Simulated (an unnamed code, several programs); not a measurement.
An 8-atom cell of CsLuS2 (P6_3/mmc) from a materials database, relaxed with r2SCAN in the unnamed code (plane waves, PAW): the symmetry is P6_3/mmc (No. 194, hexagonal); conventional cell a = 3.998 Å, c = 16.040 Å, 27.75 Å³ an atom. Around Cs lie 6 S at 3.46 Å; around Lu lie 6 S at 2.72 Å; around S lie 3 Lu at 2.72 Å and 3 Cs at 3.46 Å. The cell was then scaled with its shape and fractional coordinates held, which makes it stiffer than a relaxed compression. Calculated for a static, non-magnetic cell.

```tsv
V (Å³/atom)	E (meV/atom)
26.084	19.36
26.916	4.63
27.749	0.00
29.414	15.44
```

Q: Pass a cubic E = c₀ + c₁u + c₂u² + c₃u³, with u = V − 27.541 Å³, through these points.

A: c₀ = 0.28, c₁ = -2.711, c₂ = 6.531, c₃ = -0.4077 (meV and Å³).

Q: Where is the minimum, and what bulk modulus follows?

A: dE/du = 0 at u = +0.212, so V₀ = 27.75 Å³. B = V₀ d²E/dV² = 27.75 × (2c₂ + 6c₃u) = 27.75 × 12.544 = 348 meV/Å³, and 1 meV/Å³ is 0.16022 GPa: 56 GPa. A third-order Birch-Murnaghan fit to all five points gives 27.76 Å³ and 55 GPa.

Q: Predict the energy and the pressure at the withheld volume, 28.581 Å³.

A: With u = +1.040: E ≈ 4.07 meV and P = −dE/dV ≈ -1.53 GPa. The run gives 4.02 meV and, from its stress, -1.52 GPa.

Timing: 5 of the runs behind this (r2SCAN single point; inputs of 8 atoms) needed 11 to 12 s of wall time each (median 12 s), on 2 threads of Arm Neoverse V2. Launch command: `dft run input.yaml --threads 2 --pin off --max-ram 3686MiB --backend cpu --events-out ev --progress --plain --runs-dir out`. The hosts were shared, so the times are rough. The unnamed code was a development build.
